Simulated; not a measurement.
# MgBr2: all-electron results

```
CELL_PARAMETERS angstrom
3.85747 0.00000 0.00000
-1.92873 3.34067 0.00000
0.00000 0.00000 6.40192
ATOMIC_POSITIONS crystal
Mg 0.00000 0.00000 0.00000
Br 0.33333 0.66667 0.23348
Br 0.66667 0.33333 0.76652
```

Atoms are numbered in the order listed.

The cell is the one relaxed in the Materials Project (mp-30034), not relaxed further here; entries there can be hypothetical.

Levels of theory: DFT, LDA, all-electron LAPW, scalar-relativistic; DFT, LDA, PAW with the program's default frozen-core files, scalar-relativistic.

For LAPW: a Γ-centred 8×8×4 k mesh, Fermi–Dirac smearing of 0.02 eV, basis error target 0.5 meV/atom, no spin polarisation. PAW takes a cutoff of 420 eV at this cell (files made with PBE, cores remade for this functional). The runs share mesh, smearing and spin set-up. Values come from LAPW unless marked.

```yaml
Pressure_at_this_cell: -2.14 GPa
Band_gap: 4.01 eV, direct at Γ
Stress_xx_yy_zz_compression_positive: -2.35, -2.35, -1.72 GPa
Largest_force: 0.164 eV/Å on Br2
Löwdin_charges_with_0.20_e_of_the_cell_spilling_out_of_the_atomic_basis_so_their_sizes_and_signs_hang_on_that_basis: Mg1 1.41, Br2 -0.61 e
Bader_charges_from_the_PAW_run: Mg1 +1.64, Br2 -0.82 e
Volume_per_atom: 27.50 Å³
```

Of two timed runs behind this (inputs of 3 atoms), the shorter took 21 s of wall time and the longer 25 s, on one thread (processor not recorded). The program was a development build.
